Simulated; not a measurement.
input.yaml

```yaml
crystal:
  lattice:
    - [-2.0111492264, 2.0152371224, 1.632294395]
    - [2.0152371224, -2.0111492264, 1.632294395]
    - [2.0091767246, 2.0091767246, -1.6273391782]
  atoms:
    - { symbol: Pa, position: [0.0, 0.0, 0.0] }
hamiltonian:
  xc: pbe
  pseudopotentials:
    kind: paw_fr
    paw:
      Pa: "pseudopotentials/Pa.paw"
basis:
  ecutwfc: 420
  fft_grid_basis: typed
kpoints:
  mp_grid: { grid: [12, 12, 11], shift: [0, 0, 0] }
magnetization:
  noncollinear: true
  spin_orbit: true
scf:
  occupations: { method: fermi_dirac, width: 0.1 }
```

and its output:

```
band count auto-derived: 32 (N_el = 13.0; filled up to band 13; 22 by the electrons, moments and atoms)
Engine: dft, x86_64-unknown-linux-gnu
Pseudopotentials: kind: paw_fr
Pseudopotential: Pa, paw_fr, valence charge 13, recommended cutoff 420 eV (normal) 
Functional definition: PBE
  parameter kappa = 0.804
  parameter beta = 0.06672455060314922
  exchange = pbe_x(kappa = kappa, mu = beta*pi^2/3)
  correlation = pbe_c(beta = beta)
non-collinear run that drives no moment, with spin-orbit: no starting moment large enough to seed its density (crystal.atoms[].spin), no starting occupations that ask for one, no magnetisation constraint and no magnetic field, so the semilocal B_xc is pinned to zero
Crystal: 1 atoms, lattice volume = 26.436 Å³
Basis set: ecut = 420 eV, 529 PW (Γ)
Bands: 32, of which v1, the nominal top of the filled ones, is band 13 counted from 1 (12 counted from 0)
Symmetry: 4 space group operations + 4 with time reversal
Magnetic group: BNS 12.59 (UNI 66), of the structure as read, at distance tolerance 3.0e-5 Å
k-points: 433 of 1584
Projection manifold: j_resolved (fully-relativistic pseudo-atomic orbitals)
Non-local potential: Pa, projectors of the file, l = 0: 3, l = 1: 4, l = 2: 4, l = 3: 6
PAW form: soft (Blöchl's): semilocal exchange-correlation on the pseudo side does not see the compensation charge
PAW one-centre angular grid: Pa, 590 points (default); XC on 96 Gauss nodes
Initial density: superposition of atomic densities (chi_scale 0.1, normalization cell)
Initial wavefunctions: pseudopotential atomic-orbital guess
Functional: x = pbe(κ = 0.804, μ = 0.2195149727645171), c = pbe(β = 0.06672455060314922)
SCF iter   1: F=—  HF=-13727.266799 eV  |F-HF|=—  |Δ(HF+E_count)|=         —  Δρ=7.57e-2  dr2=1.88e0  dr2_m=0.00e0 (ungated)  ethr=3.10e-3  |M|=0.00e0 ∫|m|=0.00e0 μB  |m|>n=0.0e0 m-floor=0.0e0 τ_xc=0.0e0  β_m=0.30  ⟨swp⟩=6.0  Hψ=35920  notcnv=0  defer=126
SCF iter   2: F=—  HF=-13726.942016 eV  |F-HF|=—  |Δ(HF+E_count)|=   3.25e-1  Δρ=4.77e-2  dr2=7.61e-1  dr2_m=0.00e0 (ungated)  ethr=3.10e-3  |M|=0.00e0 ∫|m|=0.00e0 μB  |m|>n=0.0e0 m-floor=0.0e0 τ_xc=0.0e0  β_m=0.53  ⟨swp⟩=2.6  Hψ=12946  notcnv=0  defer=1390
SCF iter   3: F=—  HF=-13726.728151 eV  |F-HF|=—  |Δ(HF+E_count)|=   2.14e-1  Δρ=1.51e-2  dr2=5.52e-2  dr2_m=0.00e0 (ungated)  ethr=3.10e-3  |M|=0.00e0 ∫|m|=0.00e0 μB  |m|>n=0.0e0 m-floor=0.0e0 τ_xc=0.0e0  β_m=0.71  ⟨swp⟩=2.3  Hψ=12460  notcnv=0  defer=1386
SCF iter   4: F=—  HF=-13726.733873 eV  |F-HF|=—  |Δ(HF+E_count)|=   5.72e-3  Δρ=6.08e-3  dr2=1.15e-2  dr2_m=0.00e0 (ungated)  ethr=4.25e-4  |M|=0.00e0 ∫|m|=0.00e0 μB  |m|>n=0.0e0 m-floor=0.0e0 τ_xc=0.0e0  β_m=0.67  ⟨swp⟩=2.1  Hψ=12782  notcnv=0  defer=1178
SCF iter   5: F=—  HF=-13726.731112 eV  |F-HF|=—  |Δ(HF+E_count)|=   2.76e-3  Δρ=1.67e-3  dr2=8.52e-4  dr2_m=0.00e0 (ungated)  ethr=8.84e-5  |M|=0.00e0 ∫|m|=0.00e0 μB  |m|>n=0.0e0 m-floor=0.0e0 τ_xc=0.0e0  β_m=0.72  ⟨swp⟩=2.0  Hψ=7516  notcnv=0  defer=1162
SCF iter   6: F=—  HF=-13726.730914 eV  |F-HF|=—  |Δ(HF+E_count)|=   1.98e-4  Δρ=1.25e-4  dr2=3.05e-6  dr2_m=0.00e0 (ungated)  ethr=6.55e-6  |M|=0.00e0 ∫|m|=0.00e0 μB  |m|>n=0.0e0 m-floor=0.0e0 τ_xc=0.0e0  β_m=0.69  ⟨swp⟩=2.4  Hψ=9177  notcnv=0  defer=1162
SCF iter   7: F=—  HF=-13726.730915 eV  |F-HF|=—  |Δ(HF+E_count)|=   7.70e-7  Δρ=4.64e-5  dr2=5.65e-7  dr2_m=0.00e0 (ungated)  ethr=2.35e-8  |M|=0.00e0 ∫|m|=0.00e0 μB  |m|>n=0.0e0 m-floor=0.0e0 τ_xc=0.0e0  β_m=0.72  ⟨swp⟩=2.3  Hψ=9692  notcnv=0  defer=1160
SCF iter   8: F=-13726.730915 eV  HF=-13726.730915 eV  |F-HF|=1.54e-8  |Δ(HF+E_count)|=   8.08e-8  Δρ=8.64e-6  dr2=2.13e-8  dr2_m=0.00e0 (ungated)  ethr=7.69e-10  |M|=0.00e0 ∫|m|=0.00e0 μB  |m|>n=0.0e0 m-floor=0.0e0 τ_xc=0.0e0  ⟨swp⟩=1.1  Hψ=15676  notcnv=0
SCF 1 converged in 8 iterations: F = -13726.730915 eV  dr2 = 2.13e-8
SCF converged after 8 iterations
Magnetization: |M| = 0.0000 μB,  M = (+0.0000, +0.0000, +0.0000) μB
Absolute magnetization: 0.0000 μB (∫|m|)
  site 0: m = (+0.0000, +0.0000, +0.0000) μB, |m| = 0.0000 μB  (R = 1.35 Å)
Free energy (F): -13726.730915 eV
Harris-Foulkes:  -13726.730915 eV  (|F-HF|=1.54e-8)
Internal energy: -13726.646667 eV  (E = F + TS)
E sigma→0 (E₀):  -13726.688791 eV
Entropy (-TS):   -0.084248 eV (-84.248 meV/atom)
Fermi energy:    18.870456 eV
--- Per-component energies (eV) ---
  E_band       = 42.293924
  E_kinetic    = 249.132122
  E_local      = -316.003143  (includes V_loc(G=0)·N_el)
  E_nonlocal   = 187.888802
  E_hartree    = 100.828192
  E_xc         = -235.196917
  E_vxc        = -178.569225  (∫ρ·V_xc dr)
  E_paw        = -12535.713973  (= ΣΔE_a)
  E_vpaw       = -101.813795  (= ΣTr[D̂ρ^β])
  E_aug_tail   = 0.000003  (compensation charges beyond the density's cutoff)
  E_ewald      = -1177.581753
  E_smearing   = -0.084248  (= −TS)
  E_closure    = 0.000000  (closes the sum)
  Σ components = -13726.730915   (vs F -13726.730915, Δ=0.00e0)
```

Cost: the run behind this took 7.6 s of wall time on 4 threads (processor not recorded). The program was a development build.
